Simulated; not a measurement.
A first try at a comparison of functionals at one structure of GaAs, space group Imm2, using the program, Python API.

The cells in order, each with its output:

```python
import warnings

import dft as az
from tabulate import tabulate
```

```python
warnings.simplefilter("ignore", az.DeckWarning)
```

```python
lattice = az.Lattice.of(
    [-2.47805, 2.6317, 1.48483],
    [2.47805, -2.6317, 1.48483],
    [2.47805, 2.6317, -1.48483],
)
sites = [
    ("Ga", [0.60206, 0.10206, 0.5]),
    ("As", [0.95242, 0.95242, 0.0]),
]
gaas = az.Crystal(lattice=lattice)
for symbol, position in sites:
    gaas = gaas.atom(symbol, position)
```

```python
job = (
    gaas.calculation()
    .basis(24 * az.Ha)
    .kpoints(spacing=0.47)
    .occupations("fixed")
    .mixing("broyden", beta=0.3)
    .eigensolver("auto", mixed_precision=False)
    .stress()
    .band_table()
)

rows = []
for value in ["blyp", "pbesol", "lda"]:
    data = job.functional(value).run(threads=1).report
    rows.append((value, data["free_energy_ev"] / len(data["lattice"]["sites"]), data["n_iterations"], sum(data["stress_gpa"][i][i] for i in range(3)) / 3, data["gap_by_band_count_ev"], data["n_kpoints"]))

print(tabulate(rows, headers=["functional", "F/atom (eV)", "iterations", "P (GPa)", "gap by band count (eV)", "k-points"], floatfmt=".4f", tablefmt="plain"))
```

    RunWarning: iter 1: σ=0 fill of 14 bands saw a band overlap (occupied 13.0580 eV > unoccupied 7.8882 eV) — on an unconverged iterate often a transient of an unconverged empty band; one that stands at [...]
    RunWarning: the bands overlap at the fill by count (14 filled at each k-point of a channel): the highest filled level, 13.111037 eV at k-index 3, stands 5.1769 eV over the lowest empty one, 7.934185 [...]
    functional      F/atom (eV)    iterations    P (GPa)    gap by band count (eV)    k-points
    blyp             -4329.3126             8     9.9721                   -5.1769          46
    pbesol           -4277.7481             7     0.4019                   -5.1861          46
    lda              -4239.9431             7    -1.3836                   -5.1703          46

No error stopped it. What is wrong with the input all the same?

The fault: fixed occupations, though the bands overlap at this level of theory. The correction:

```diff
--- before
+++ after
@@
     .kpoints(spacing=0.47)
-    .occupations("fixed")
+    .occupations("fermi_dirac", width=0.05)
     .mixing("broyden", beta=0.3)
@@
     .stress()
-    .band_table()
 )
@@
     data = job.functional(value).run(threads=1).report
-    rows.append((value, data["free_energy_ev"] / len(data["lattice"]["sites"]), data["n_iterations"], sum(data["stress_gpa"][i][i] for i in range(3)) / 3, data["gap_by_band_count_ev"], data["n_kpoints"]))
+    rows.append((value, data["free_energy_ev"] / len(data["lattice"]["sites"]), data["n_iterations"], sum(data["stress_gpa"][i][i] for i in range(3)) / 3, data["n_kpoints"]))
 
-print(tabulate(rows, headers=["functional", "F/atom (eV)", "iterations", "P (GPa)", "gap by band count (eV)", "k-points"], floatfmt=".4f", tablefmt="plain"))
+print(tabulate(rows, headers=["functional", "F/atom (eV)", "iterations", "P (GPa)", "k-points"], floatfmt=".4f", tablefmt="plain"))
```

Run as a notebook:

(earlier cells as before)

```python
job = (
    gaas.calculation()
    .basis(24 * az.Ha)
    .kpoints(spacing=0.47)
    .occupations("fermi_dirac", width=0.05)
    .mixing("broyden", beta=0.3)
    .eigensolver("auto", mixed_precision=False)
    .stress()
)

rows = []
for value in ["blyp", "pbesol", "lda"]:
    data = job.functional(value).run(threads=1).report
    rows.append((value, data["free_energy_ev"] / len(data["lattice"]["sites"]), data["n_iterations"], sum(data["stress_gpa"][i][i] for i in range(3)) / 3, data["n_kpoints"]))

print(tabulate(rows, headers=["functional", "F/atom (eV)", "iterations", "P (GPa)", "k-points"], floatfmt=".4f", tablefmt="plain"))
```

    functional      F/atom (eV)    iterations    P (GPa)    k-points
    blyp             -4329.6657             8     6.3427          46
    pbesol           -4278.1072             8    -3.2957          46
    lda              -4240.3002             9    -5.0892          46

BLYP can be off by several per cent in the lattices of metals, and by several GPa in the pressure at a fixed cell. For a metal this k-point mesh is coarse: on a finer one energies can move by several to tens of meV an atom and pressures by half a GPa or more, differences at one mesh by less. Pressure is positive in compression. This cell is a computed structure, which may not be the phase found in nature. Total energies of different functionals can't be compared; pressures, moments and gaps at this one structure can. Timing: 16 s on 1 thread of Intel(R) Xeon(R) Processor @ 2.30GHz (shared host), peak memory 0.56 GiB.
